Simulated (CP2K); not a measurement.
Crystal: ScB2.

```
Sc B
1.0
     3.15000    0.00000    0.00000
    -1.57500    2.72798    0.00000
     0.00000    0.00000    3.52000
Sc B
1 2
Direct
  0.00000 0.00000 0.00000
  0.66667 0.33333 0.50000
  0.33333 0.66667 0.50000
```

- Program: CP2K 2026.2
- Task: single point
- Functional: PBE
- Potentials or basis: POTENTIAL_UZH Sc GTH-PBE-q11, B GTH-PBE-q3; TZVP-MOLOPT-PBE-GTH basis
- Density cutoff: 6123 eV
- k mesh: 10 × 10 × 8
- Occupations: fermi-dirac, width 0.05 eV
- Spin: no spin polarisation

On this cell: pressure -1.3 GPa; largest force under 0.003 eV/Å; band gap on the k mesh none (metal or under the smearing width).

The same run follows on a disturbed copy (atoms moved at random, drawn with an rms of 0.05 Å):

```
Sc B
1.0
     3.15000    0.00000    0.00000
    -1.57500    2.72798    0.00000
     0.00000    0.00000    3.52000
Sc B
1 2
Direct
  0.00754 0.99281 0.99273
  0.64789 0.34442 0.50063
  0.34732 0.66109 0.48738
```

Question: What changes?

Answer: The energy (extrapolated to zero smearing) moves by +47.3 meV/atom; pressure 0.3 GPa; largest force 2.134 eV/Å; band gap on the k mesh none (metal or under the smearing width).

Forces in eV/Å, atoms in the order of the input:
```
Sc  -0.400  0.223  0.050
B    1.913 -0.883 -0.340
B   -1.513  0.660  0.292
```

Stress tensor (GPa, compression positive):
```
 0.50  0.33 -0.03
 0.33 -0.43 -0.03
-0.03 -0.03  0.84
```

Caveats: the basis of atomic orbitals isn't converged, which shifts pressures, moduli and gaps.

Of two timed runs behind this (PBE single point; inputs of 3 atoms), the shorter took 3.5 min of wall time and the longer 5 min, on one thread of Intel Xeon Platinum 8488C (Sapphire Rapids). Launch command: `OMP_NUM_THREADS=1 cp2k.psmp -i scb2_scf.inp -o scb2_scf.out`. The hosts were shared with other jobs.
